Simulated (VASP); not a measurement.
The system is TiAu.

```
CELL_PARAMETERS angstrom
2.98648 0.00000 0.00000
-1.49324 2.58636 0.00000
0.00000 0.00000 4.55402
ATOMIC_POSITIONS crystal
Au 0.33333 0.66667 0.50000
Ti 0.00000 0.00000 0.00000
```

Measurements of this composition are mostly on another form, of space group No. 51.

- Program: VASP 6.6.1
- Task: relaxation of cell and atoms
- Functional: r2SCAN
- Potentials or basis: VASP PAW PBE potentials, release 64 (Au, Ti_sv)
- Cutoff: 600 eV
- k mesh: 8 × 8 × 6
- Occupations: fermi-dirac, width 0.05 eV
- Spin: no spin polarisation

At the start: pressure -3.2 GPa; volume 17.59 Å³/atom.

**Question.** Where does the relaxation end?

**Answer.** Over 9 steps the energy falls by 8.8 meV/atom and the volume is 17.37 Å³/atom (-1.2 %); space group P-6m2 (No. 187, to 0.05 Å).

The path:
| step | energy change (eV) | largest force (eV/Å) | pressure (GPa) | volume (Å³) |
| --- | --- | --- | --- | --- |
| 1 | 0.0000 | 0.0000 | -3.16 | 35.18 |
| 2 | 0.0011 | 0.0000 | 4.66 | 33.44 |
| 3 | -0.0111 | 0.0000 | 0.44 | 34.31 |
| 4 | -0.0138 | 0.0000 | 0.39 | 34.40 |
| 5 | -0.0174 | 0.0000 | 0.31 | 34.60 |
| 6 | -0.0176 | 0.0000 | 0.29 | 34.68 |
| 7 | -0.0176 | 0.0000 | 0.29 | 34.67 |
| 8 | -0.0174 | 0.0000 | -0.65 | 34.90 |
| 9 | -0.0177 | 0.0000 | 0.00 | 34.74 |

Final structure:
```cif
data_structure
_symmetry_space_group_name_H-M 'P 1'
_symmetry_Int_Tables_number 1
_cell_length_a 3.0231
_cell_length_b 3.0231
_cell_length_c 4.3893
_cell_angle_alpha 90.000
_cell_angle_beta 90.000
_cell_angle_gamma 120.000
_cell_volume 34.74
loop_
_atom_site_label
_atom_site_type_symbol
_atom_site_fract_x
_atom_site_fract_y
_atom_site_fract_z
_atom_site_occupancy
Au1 Au 0.33333 0.66667 0.50000 1
Ti1 Ti 0.00000 0.00000 0.00000 1
```

Caveat: the PAW data sets were made with another functional, which shifts forces and pressure a little.

The r2SCAN cell relaxation behind this (2 atoms in its input) took 9.9 min on one MPI rank of AMD EPYC 9R14 (Zen 4). Launch command: `mpirun -np 1 vasp_std > vasp.out`. The host was shared, so the time is rough.
